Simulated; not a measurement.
Runs of the program on LaCoO3. The structure is trigonal, space group R-3c (No. 167). Conventional cell: a = 5.421 Å, b = 5.421 Å, c = 12.985 Å, α = 90.00°, β = 90.00°, γ = 120.00°. Around La (site symmetry 32) lie 9 O at 2.43 to 2.69 Å. Around Co (site symmetry -3) lie 6 O at 1.92 Å. O (site symmetry 2) has 2 Co at 1.92 Å as nearest neighbours.

```tsv
task	level	cell	points for each segment of the path	gap on the mesh (eV)	pressure (GPa)	moment (μB)	relaxed volume (Å³/atom)	largest force (eV/Å)
band structure	PBEsol	as given	10	none	-1.8	(c)	-	0.03
relaxation of cell and atoms	PBEsol+D4	relaxed	-	-	0.0	(b)	(d)	-
band structure	RPBE	as given	10	none	9.3	0.02	-	0.21
band structure	revPBE	as given	10	none	(a)	0.02	-	0.20
relaxation of cell and atoms	RPBE	relaxed	-	none	0.0	3.01	11.80	-
```

Alike in all rows: potentials or basis built-in PAW; spin collinear, ferromagnetic start; k mesh 6 × 6 × 6; cutoff (eV) 420; smearing fermi-dirac 0.05 eV.

Q: Estimate the missing entries.

A: (a) 7.9; (b) 1.04; (c) 2.76; (d) 10.70.

Caveats: the PAW data sets come from PBE, with cores solved anew for the run's functional, which leaves a small shift of forces and pressure; semilocal functionals often make such compounds metallic where correlation or magnetic order opens a gap, which also shifts bond lengths (some runs); spin-orbit coupling is left out, which moves the levels of the heavy elements (some runs); the plane-wave basis is chosen anew once the cell has moved, so the energies of steps on either side of that aren't comparable (some runs); the starting moments weren't kept (some runs).

A k mesh can miss the band edges, and the runs leave out spin-orbit coupling on La.

A gap of «none» marks a metal or a gap under the smearing width.

Runs at the PBE level aren't shown here.

Wall-clock times with 10 atoms in the input: PBEsol band structure, 51 s; RPBE cell relaxation, 2.3 min; PBEsol+D4 cell relaxation, 3.9 min; revPBE band structure, 7.8 min; RPBE band structure, 9.4 min. They ran on 4 threads of Intel Xeon at 2.7 GHz. Launch command: `dft run input.yaml --threads 4 --pin off --max-ram 11264MiB --backend cpu --events-out ev --progress --plain --runs-dir out`. This isn't a like-for-like benchmark. The hosts were shared with other jobs. The program was a development build.
